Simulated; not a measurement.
## Fe: experiment and calculation

**The experiment to reproduce.**

From a printed reference work, textbook, for a bulk crystal of Fe at 298 K: lattice constant a 2.866 Å.

From “Pressure Induced Densification and Compression in a Reprocessed Borosilicate Glass”, 2018, pmc:5793612, for a bulk crystal of Fe: bulk modulus 166.4 GPa.

The runs below are set against these values where they give the same quantity.

Level of theory: DFT PBE, scalar-relativistic, plane waves, PAW.

Cutoff 420 eV; k points 20×20×20 on the computed 1-atom cell (Γ-centred); Gaussian smearing, width 0.10 eV; collinear spin from starting moments 2.44 μB.

Relaxed structure, symmetry kept:

```cif
data_structure
_symmetry_space_group_name_H-M 'Im-3m'
_symmetry_Int_Tables_number 229
_cell_length_a 2.8316
_cell_length_b 2.8316
_cell_length_c 2.8316
_cell_angle_alpha 90.000
_cell_angle_beta 90.000
_cell_angle_gamma 90.000
_cell_volume 22.70
loop_
_atom_site_label
_atom_site_type_symbol
_atom_site_symmetry_multiplicity
_atom_site_Wyckoff_symbol
_atom_site_fract_x
_atom_site_fract_y
_atom_site_fract_z
_atom_site_occupancy
Fe1 Fe 2 a 0.00000 0.00000 0.00000 1
```

| Quantity | Value |
| --- | --- |
| Space group | Im-3m (No. 229) |
| Volume per atom | 11.35 Å³ |
| Formation energy from the elements' standard states (uncorrected) | 0.000 eV/atom |
| Kohn–Sham band gap | none (metal) |
| Density of states at the Fermi level | 0.97 states/eV per cell |
| Löwdin character within 0.5 eV of the Fermi level | Fe 3d 90 %, unprojected 5 % |
| Bulk modulus | 192 GPa |
| Its pressure derivative | 5.5 |
| Bader charges (e) | Fe (1 in the cell) 0.00 |
| Total moment | 2.17 μB per cell |
| Site moments (μB; atoms counted from 1 over the whole cell) | Fe (atom 1) 2.22 |

Only this magnetic start was tried.

Against the measured lattice constant a of Fe, 2.866 Å (298 K; a printed reference work, textbook), the calculated 2.832 Å is off by -1.2 %. The calculation is for 0 K without zero-point motion. Against the measured bulk modulus of Fe, 166.4 GPa (quoted in the paper above), the calculated 192 GPa is off by +15.6 %.

Time and hardware: 7 of the runs behind this took 9 to 37 s of wall time each (median 10 s), on one thread of Arm Neoverse V1 (where recorded). Of these: PBE single point (5 runs), 9 to 24 s each; PBE cell relaxation, 37 s. Launch command of the longest: `dft run input.yaml --threads 1 --pin off --max-ram 2560MiB --backend cpu --events-out ev --progress --plain --runs-dir out`. This isn't a like-for-like benchmark. Some hosts were shared with other jobs. The program was a development build.
